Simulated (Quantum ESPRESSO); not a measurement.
A calculation with Quantum ESPRESSO 7.5 of MgO2 (native input, structure typed inline):

Contents of pw.in:

```
&CONTROL
  calculation = 'scf'
  prefix = 'pwscf'
  outdir = './tmp'
  pseudo_dir = './pseudo'
  tprnfor = .true.
  tstress = .true.
  disk_io = 'nowf'
/
&SYSTEM
  ibrav = 0
  nat = 12
  ntyp = 2
  ecutwfc = 55
  ecutrho = 440
  nbnd = 38
  occupations = 'smearing'
  smearing = 'fd'
  degauss = 0.00367493
/
&ELECTRONS
  conv_thr = 2.4d-09
  electron_maxstep = 120
  mixing_beta = 0.5
/
ATOMIC_SPECIES
Mg    24.3050 Mg.pbe-n-kjpaw_psl.0.3.0.UPF
O     15.9990 O.pbe-n-kjpaw_psl.0.1.UPF
CELL_PARAMETERS angstrom
   4.8286124700    0.0000000000    0.0000000000
   0.0000000000    4.8286124700    0.0000000000
   0.0000000000    0.0000000000    4.8286124700
ATOMIC_POSITIONS crystal
Mg     0.0000000000    0.0000000000    0.0000000000
Mg     0.5000000000    0.0000000000    0.5000000000
Mg     0.5000000000    0.5000000000    0.0000000000
Mg     0.0000000000    0.5000000000    0.5000000000
O      0.5894244400    0.9105755600    0.0894244400
O      0.9105755600    0.0894244400    0.5894244400
O      0.0894244400    0.5894244400    0.9105755600
O      0.4105755600    0.4105755600    0.4105755600
O      0.5894244400    0.5894244400    0.5894244400
O      0.9105755600    0.4105755600    0.0894244400
O      0.0894244400    0.9105755600    0.4105755600
O      0.4105755600    0.0894244400    0.9105755600
K_POINTS automatic
6 6 6 0 0 0
```

Potentials or basis: SSSP 1.3 efficiency PBE.

Launch:

```bash
$ OMP_NUM_THREADS=1 mpirun -n 2 pw.x -nk 2 -in pw.in > pw.out
```

The cell is a database's computed one.

Problem. Write the same calculation in another form: ASE script, structure typed inline.

Solution. As run:

File run.py:

```python
import numpy as np
from ase.calculators.espresso import Espresso, EspressoProfile
from ase import Atoms

atoms = Atoms(['Mg', 'Mg', 'Mg', 'Mg', 'O', 'O', 'O', 'O', 'O', 'O', 'O', 'O'],
              cell=[[4.82861247, 0.0, 0.0], [0.0, 4.82861247, 0.0], [0.0, 0.0, 4.82861247]],
              scaled_positions=[[0.0, 0.0, 0.0], [0.5, 0.0, 0.5], [0.5, 0.5, 0.0], [0.0, 0.5, 0.5], [0.58942444, 0.91057556, 0.08942444], [0.91057556, 0.08942444, 0.58942444], [0.08942444, 0.58942444, 0.91057556], [0.41057556, 0.41057556, 0.41057556], [0.58942444, 0.58942444, 0.58942444], [0.91057556, 0.41057556, 0.08942444], [0.08942444, 0.91057556, 0.41057556], [0.41057556, 0.08942444, 0.91057556]],
              pbc=True)

input_data = {
    'control': {'calculation': 'scf', 'prefix': 'pwscf', 'outdir': './tmp', 'tprnfor': True, 'tstress': True, 'disk_io': 'nowf'},
    'system': {'ecutwfc': 55.0, 'ecutrho': 440.0, 'nbnd': 38, 'occupations': 'smearing', 'smearing': 'fd', 'degauss': 0.00367493},
    'electrons': {'conv_thr': 2.4e-09, 'electron_maxstep': 120, 'mixing_beta': 0.5},
}
pseudopotentials = {'Mg': 'Mg.pbe-n-kjpaw_psl.0.3.0.UPF', 'O': 'O.pbe-n-kjpaw_psl.0.1.UPF'}
profile = EspressoProfile(command='mpirun -n 2 pw.x -nk 2', pseudo_dir='pseudo')
dft = Espresso(profile=profile, input_data=input_data, pseudopotentials=pseudopotentials, kpts=(6, 6, 6), koffset=(0, 0, 0))
atoms.calc = dft

print(f'energy {atoms.get_potential_energy():.8f} eV')
print('forces (eV/A)')
print(np.round(atoms.get_forces(), 6))
print('stress (eV/A^3, Voigt)')
print(np.round(atoms.get_stress(), 8))
print(f'Fermi level {dft.get_fermi_level():.4f} eV')
```

Potentials or basis: SSSP 1.3 efficiency PBE.

Launch:

```sh
$ OMP_NUM_THREADS=1 python run.py
```

Both were run:

|  | native input, structure typed inline | ASE script, structure typed inline |
| --- | --- | --- |
| Pressure | 5.1 GPa | 5.1 GPa |
| Largest force | 0.031 eV/Å | 0.031 eV/Å |
| Band gap on the k mesh | 3.97 eV, indirect (least direct gap 4.09 eV) | 3.97 eV, indirect (least direct gap 4.09 eV) |

Keys that steer only the numerical path or the files written may differ.

Two timed runs behind this (PBE single point; inputs of 12 atoms) needed 48 s of wall time each, on 2 MPI ranks of Arm Neoverse V2. The hosts were shared with other jobs, which can slow a run.
